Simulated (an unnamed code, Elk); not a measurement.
# Code against code: AlIr (Pm-3m)

```
Al Ir
1.0
     2.99455    0.00000    0.00000
     0.00000    2.99455    0.00000
     0.00000    0.00000    2.99455
Al Ir
1 1
Direct
  0.00000 0.00000 0.00000
  0.50000 0.50000 0.50000
```

Cell and positions are as listed in the database, not relaxed. Both programs use PBEsol, scalar-relativistic bands, a 10×10×10 mesh for the density and a 16×16×16 mesh for the levels. Elk 11.2.3 with local patches: APW+lo, RKmax 7.5, extra and conduction local orbitals on the fine mesh. The unnamed code: LAPW with a basis error target of 1 meV/atom.

(1) How do the interband spectra along x compare, as means of ε₂ over windows of 3 eV (independent particles; Gaussian lines of σ = 0.15 eV in the unnamed code, Lorentzian lines of half width 0.11 eV in Elk)?

Results:

(1) 

| window (eV) | Elk | unnamed code | unnamed code/Elk |
| --- | --- | --- | --- |
| 3 to 6 | 9.22 | 9.17 | 0.99 |
| 6 to 9 | 8.34 | 8.46 | 1.01 |
| 9 to 12 | 7.16 | 7.35 | 1.03 |
| 12 to 15 | 2.30 | 2.22 | 0.97 |
| 15 to 18 | 1.20 | 1.17 | 0.97 |
| 18 to 21 | 0.97 | 0.96 | 1.00 |
| 21 to 24 | 0.67 | 0.65 | 0.97 |
| 24 to 27 | 0.59 | 0.59 | 1.00 |

Lorentzian tails move some weight between windows, most of all next to a gap or a strong peak.

Caveats: no spin-orbit coupling on heavy atoms; these sums move with the mesh, by several per cent and more for small sheets; Fermi surface not resolved by the mesh.

Wall time with 2 atoms in the input: PBEsol band structure in the unnamed code, 65 s on one thread of Intel Xeon 6975P-C (Granite Rapids). The hosts were shared with other jobs. The unnamed code was a development build.
